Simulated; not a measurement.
**ThTi2O6 — field gradients at the nuclei**

The cell is a structure deposited in the COD, its atoms then relaxed with PBE in this cell.

Space group C2/c (No. 15); a = 10.8080, b = 8.5800, c = 5.1960 Å, β = 115.25°.

```csv
site,Wyckoff,site symmetry,x,y,z
Th,4e,2,0.5000,0.6884,0.7500
Ti,8f,1,0.7295,0.9181,0.4381
O7,8f,1,0.6381,0.0901,0.5288
O11,8f,1,0.6396,0.7581,0.5312
O15,8f,1,0.1364,0.9590,0.6541
```

One atom of each set is listed; the run and its k-mesh use a cell of 18 atoms with edges of 6.90, 6.90, 5.20 Å.

The numbers come from a DFT calculation (PBE, plane waves and PAW, scalar-relativistic, 420 eV cutoff, Γ-centred 4×4×5 k-points, Fermi–Dirac smearing 0.02 eV).

Conventions: |V_zz| ≥ |V_yy| ≥ |V_xx|, η = (V_xx − V_yy)/V_zz, C_Q = eQV_zz/h.

49Ti: I = 7/2, Q = 247.0 mb; 17O: I = 5/2, Q = -25.58 mb. Q values from Pyykkö, Mol. Phys. 116, 1328 (2018).

Task: Which values are expected at the nuclei?

Result: 

| site | atoms | first shell | V_zz (10²¹ V/m²) | η | C_Q (MHz) |
| --- | --- | --- | --- | --- | --- |
| Th | 2 | 8 O at 2.32–2.63 Å | -19.40 | 0.71 | – |
| Ti | 4 | 6 O at 1.86–2.03 Å | -2.95 | 0.80 | -17.6 |
| O7 | 4 | 2 Ti at 1.93–1.94 Å, angle 100°; also 1 Th at 2.47 Å | 1.68 | 0.30 | -1.04 |
| O11 | 4 | 2 Ti at 1.86–2.03 Å, 1 Th at 2.32 Å | 1.56 | 0.43 | -0.964 |
| O15 | 4 | 2 Ti at 2.01–2.02 Å, 1 Th at 2.35 Å; also 1 Th at 2.63 Å | 0.93 | 0.58 | -0.576 |

Th has no stable isotope with a ground-state quadrupole moment in the table, so no C_Q is given.

Spin–orbit coupling is left out, which shifts gradients on Th by tens of per cent.

Timing: a run of the calculation behind this (18 atoms in its input) took 90 s of wall time on one thread of Intel Xeon 6975P-C (Granite Rapids). Command: `dft run input.yaml --threads 1 --pin off --max-ram 3072MiB --backend cpu --events-out ev --progress --plain --runs-dir out`. The host was shared, so the time is rough. The program was a development build.
